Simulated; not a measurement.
# A series in volume scale on YRh

Results calculated with an electronic-structure code, not measured. Periodic Kohn-Sham DFT of a crystal at fixed atoms, scaled to volume_scale times the given cell; pressure positive in compression, energy less spherical unpolarised free atoms, largest_vzz the field gradient of largest size among the nuclei.

The cell before it is scaled or strained (space group Pm-3m, No. 221):
```
YRh
1.0
      3.4070     0.0000     0.0000
      0.0000     3.4070     0.0000
      0.0000     0.0000     3.4070
Y Rh
1 1
Direct
  0.50000 0.50000 0.50000
  0.00000 0.00000 0.00000
```

Settings of every row: method all-electron PAW; functional PBEsol; relativity scalar; k mesh 11x11x11; filling fermi-dirac; smearing width 0.05 eV; nucleus gaussian.

Atom start moment: 0 on all atoms.

| row | volume scale | V (Å³/atom) | pressure (GPa) |
| --- | --- | --- | --- |
| 1 | 0.94 | 18.587 | 5.429 |
| 2 | 0.96 | 18.983 | 2.508 |
| 3 | 0.98 | 19.378 | -0.109 |
| 4 | 0.99 | 19.576 | ? |
| 5 | 1 | 19.774 | -2.455 |
| 6 | 1.01 | 19.971 | -3.535 |
| 7 | 1.02 | 20.169 | -4.559 |
| 8 | 1.04 | 20.565 | -6.446 |
| 9 | 1.06 | 20.96 | -8.137 |

Question: what pressure should row 4 give?

Worked fit of pressure. Take u = (V_r/V)^(2/3) − 1 with V_r = 19.873 Å³ an atom, which is twice the finite (Eulerian) strain; such expansions in the strain, on which the Birch-Murnaghan equation of state is built, carry the rest volume and the bulk modulus. The shown rows have u = 0.04561, 0.03102, 0.01696, 0.00333, -0.00327, -0.00981, -0.02256, -0.03488. Least squares give pressure = −3.0053 + 162.868 × u + 465.55 × u² + 398 × u³ GPa; a parabola predicts inner rows, each left out in turn, worse (root mean square 0.0069 against 0.0027 GPa). The rows lie off it by 0.000, 0.001, -0.002, 0.003, -0.002, 0.000, 0.001, 0.000. The pressure vanishes at u = 0.0176, or V = 19.36 Å³ an atom, and there the bulk modulus at fixed shape and fractions is B = −V dP/dV = (2/3)(1 + u) dP/du = 122 GPa. The withheld row has u = 0.01009, so the fit gives −3.0053 + 162.868 × (0.01009) + 465.55 × (0.01009)² + 398 × (0.01009)³ = -1.314 GPa.

The calculation gave -1.314 GPa. The fit meets it to the printed digit.

Run times: 9 timed runs behind this (inputs of 2 atoms) took 7.3 to 9.8 s of wall time each (median 7.8 s), on one thread of Arm Neoverse V2 or Intel Xeon 6975P-C (Granite Rapids). Launch command: `dft run input.yaml --threads 1 --pin off --max-ram 3072MiB --backend cpu --events-out ev --progress --plain --runs-dir out`. The hosts were shared, so the times are rough. The program was a development build.
